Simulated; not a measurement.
The system is GaP.

```
Ga P
1.0
     3.84172    0.00000    0.00000
    -1.92086    3.32703    0.00000
     0.00000    0.00000    6.33293
Ga P
2 2
Direct
  0.33333 0.66667 0.00005
  0.66667 0.33333 0.50005
  0.33333 0.66667 0.37395
  0.66667 0.33333 0.87395
```

Measurements of this composition are mostly on another form, of space group No. 216.

| Item | Value |
| --- | --- |
| Program | unnamed code |
| Task | relaxation of cell and atoms |
| Functional | exchange-only PBE |
| Potentials or basis | built-in PAW |
| Cutoff | 420 eV (not typed: the program's choice for these potentials) |
| k mesh | 8 × 8 × 4 |
| Occupations | fermi-dirac, width 0.05 eV |
| Spin | no spin polarisation |

At the start: volume 20.24 Å³/atom.

Q: How do energy, volume and symmetry change on relaxing?

A: It ends after 9 steps and the volume is 24.17 Å³/atom (+19.4 %); space group P6_3mc (No. 186, to 0.05 Å).

The path:
```tsv
step	energy change (eV)	largest force (eV/Å)	volume (Å³)
1	0.0000	0.0264	80.94
2	-0.4603	0.0044	90.24
3	-0.5251	0.0151	94.85
4	-0.5289	0.0084	96.77
5	-0.5294	0.0114	96.56
6	-0.5294	0.0011	96.54
7	-0.5356	0.0012	96.54
8	-0.5356	0.0000	96.68
9	-0.5356	0.0000	96.68
```

Final structure:
```cif
data_structure
_symmetry_space_group_name_H-M 'P 1'
_symmetry_Int_Tables_number 1
_cell_length_a 4.0755
_cell_length_b 4.0755
_cell_length_c 6.7215
_cell_angle_alpha 90.000
_cell_angle_beta 90.000
_cell_angle_gamma 120.000
_cell_volume 96.68
loop_
_atom_site_label
_atom_site_type_symbol
_atom_site_fract_x
_atom_site_fract_y
_atom_site_fract_z
_atom_site_occupancy
Ga1 Ga 0.33333 0.66667 0.99983 1
Ga2 Ga 0.66667 0.33333 0.49983 1
P1 P 0.33333 0.66667 0.37417 1
P2 P 0.66667 0.33333 0.87417 1
```

Caveat: the volume moved by over 15 %; the plane-wave basis is chosen anew once the cell has moved, so the energies of steps on either side of that aren't comparable; the PAW data sets come from PBE, with cores solved anew for the run's functional, which leaves a small shift of forces and pressure.

The run behind this (4 atoms in its input) took 22 s of wall time on 2 threads of Arm Neoverse V1, with a peak memory of 0.34 GiB. Launch command: `dft run input.yaml --threads 2 --pin off --max-ram 5120MiB --backend cpu --events-out ev --progress --plain --runs-dir out`. The host was shared, and the program was a development build.
